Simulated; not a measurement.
Field gradients at the nuclei in SiO2

The cell is a computed structure from the Materials Project (it need not be an observed phase).

```yaml
crystal:
  lattice:
    - [0.00000, 9.59422, 7.48065]
    - [4.62356, 0.00000, 7.48065]
    - [4.62356, 9.59422, 0.00000]
  atoms:
    - { symbol: Si, position: [0.86988, 0.85827, 0.48750] }
    - { symbol: Si, position: [0.85827, 0.86988, 0.78435] }
    - { symbol: Si, position: [0.51250, 0.21565, 0.13012] }
    - { symbol: Si, position: [0.21565, 0.51250, 0.14173] }
    - { symbol: Si, position: [0.01031, 0.30915, 0.35130] }
    - { symbol: Si, position: [0.30915, 0.01031, 0.32923] }
    - { symbol: Si, position: [0.64870, 0.67077, 0.98969] }
    - { symbol: Si, position: [0.67077, 0.64870, 0.69085] }
    - { symbol: Si, position: [0.41387, 0.58636, 0.75030] }
    - { symbol: Si, position: [0.58636, 0.41387, 0.24947] }
    - { symbol: Si, position: [0.24970, 0.75053, 0.58613] }
    - { symbol: Si, position: [0.75053, 0.24970, 0.41364] }
    - { symbol: O, position: [0.39626, 0.39626, 0.10374] }
    - { symbol: O, position: [0.89626, 0.89626, 0.60374] }
    - { symbol: O, position: [0.14046, 0.38188, 0.18547] }
    - { symbol: O, position: [0.38188, 0.14046, 0.29218] }
    - { symbol: O, position: [0.81453, 0.70782, 0.85954] }
    - { symbol: O, position: [0.70782, 0.81453, 0.61812] }
    - { symbol: O, position: [0.50419, 0.68807, 0.72734] }
    - { symbol: O, position: [0.68807, 0.50419, 0.08041] }
    - { symbol: O, position: [0.27266, 0.91959, 0.49581] }
    - { symbol: O, position: [0.91959, 0.27266, 0.31193] }
    - { symbol: O, position: [0.80944, 0.03898, 0.42089] }
    - { symbol: O, position: [0.03898, 0.80944, 0.73069] }
    - { symbol: O, position: [0.57911, 0.26931, 0.19056] }
    - { symbol: O, position: [0.26931, 0.57911, 0.96102] }
    - { symbol: O, position: [0.62462, 0.62462, 0.87538] }
    - { symbol: O, position: [0.12462, 0.12462, 0.37538] }
    - { symbol: O, position: [0.85350, 0.45962, 0.54038] }
    - { symbol: O, position: [0.45962, 0.85350, 0.14650] }
    - { symbol: O, position: [0.30636, 0.70405, 0.69364] }
    - { symbol: O, position: [0.70405, 0.30636, 0.29595] }
    - { symbol: O, position: [0.05996, 0.68777, 0.31223] }
    - { symbol: O, position: [0.68777, 0.05996, 0.94004] }
    - { symbol: O, position: [0.57305, 0.37977, 0.62023] }
    - { symbol: O, position: [0.37977, 0.57305, 0.42695] }
```

Atom numbers follow the list; atoms alike are taken as one site, whose name carries the number of the first.

Method: Kohn–Sham DFT, r2SCAN, plane waves and PAW, scalar-relativistic, 500 eV cutoff, Γ-centred 3×3×3 k-points, Fermi–Dirac smearing 0.02 eV.

C_Q = eQV_zz/h, which is 24.18 MHz for Q = 1 b and V_zz = 10²¹ V/m²; η = (V_xx − V_yy)/V_zz. Directions are in the Cartesian axes of the cell vectors above, for the atom listed; none is given where the gradient is under 0.02 or η is above 0.95.

Task: What field gradients does the calculation give at each kind of site?

Result: 

```csv
site,first atom,first shell,V_zz (10²¹ V/m²),η,"direction of V_zz (x, y, z)"
Si1,1,4 O at 1.60–1.62 Å,0.74,0.69,-0.50 0.59 0.64
Si5,5,4 O at 1.60–1.61 Å,0.97,0.79,0.79 0.54 -0.30
Si9,9,4 O at 1.60–1.62 Å,0.87,0.63,0.74 -0.37 0.56
O13,13,"2 Si at 1.62 Å, angle 145°",9.33,0.14,-0.48 0.88 0.00
O15,15,"2 Si at 1.61–1.62 Å, angle 142°",9.00,0.16,0.02 0.00 1.00
O19,19,"2 Si at 1.61–1.62 Å, angle 142°",9.04,0.20,0.02 0.62 0.79
O23,23,"2 Si at 1.60–1.61 Å, angle 153°",9.72,0.11,0.48 -0.59 0.64
O27,27,"2 Si at 1.61 Å, angle 142°",8.90,0.26,0.44 0.90 0.00
O29,29,"2 Si at 1.60 Å, angle 157°",9.06,0.06,1.00 0.00 0.00
O31,31,"2 Si at 1.60 Å, angle 159°",9.80,0.06,0.00 1.00 0.00
O33,33,"2 Si at 1.61 Å, angle 165°",10.15,0.03,1.00 0.00 0.00
O35,35,"2 Si at 1.62 Å, angle 148°",9.33,0.16,1.00 0.00 0.00
```

At O13, O15, O19, O23, O27 and O35 V_zz runs parallel to the line that joins its two neighbours (within 3°) in each case. At O29, O31 and O33 V_zz points along the line of its two bonds (within 1°) in each case.

The run took 3.5 min of wall time (3.5 min of CPU time) and 2.4 GiB at its peak, on 1 thread of Intel Xeon Platinum 8488C (Sapphire Rapids) (x86_64; 48 cores open to the job, memory cap 2.5 GiB, no GPU), a shared host with a load of 0.4 a core.
